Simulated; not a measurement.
InGaAs2: how the plane-wave cutoff moves the results

All numbers below come from an electronic-structure code, DFT PBEsol, scalar-relativistic, plane waves, PAW.

```xyz
4
Lattice="2.1144 1.2208 6.9005 -2.1144 1.2208 6.9005 0.0000 -2.4415 6.9005" Properties=species:S:1:pos:R:3 pbc="T T T"
In    0.0000    0.0000   12.9355
Ga    0.0000    0.0000    2.5833
As    0.0000    0.0000    0.0983
As    0.0000    0.0000   10.2598
```

The Γ-centred k-mesh is 12×12×12 and the occupation rule is Gaussian smearing, 0.1 eV. The spin treatment is unpolarised and the valence charge of the PAW sets is In 13, Ga 13, As 15.

The atoms are held and the plane-wave cutoff is swept. Energies are extrapolated to zero smearing and count from the reference run, 850 eV. The cell isn't necessarily relaxed at this level. Pressure is positive in compression and holds a correction for the finite cutoff (Pulay stress).

Times are rough; the reference took 4.5 min on 1 thread of Oxide Virtual Turin-like Processor (Zen 5), on a shared host, peak memory 1.5 GiB.

```
cutoff (eV)  ΔE (meV/atom) P (GPa) largest change of a force component (eV/Å) plane waves at Γ  wall time (s)
        150          34375     0.09                                       1.254               457             19
        200           6424    -3.44                                       0.263               675             17
        250            888    -3.41                                       0.034              1007             32
        300           81.5    -2.56                                       0.018              1237             40
        350           5.43    -2.65                                       0.002              1617             57
        380           2.09    -2.67                                       0.000              1779             36
        420           1.21    -2.68                                       0.000              2093             60
        460           0.63    -2.68                                       0.000              2437             67
        520           0.26    -2.68                                       0.000              2917             99
        600           0.11    -2.68                                       0.000              3579             63
        700           0.03    -2.68                                       0.000              4481            130
        850           0.00    -2.68                                       0.000              5973            270
```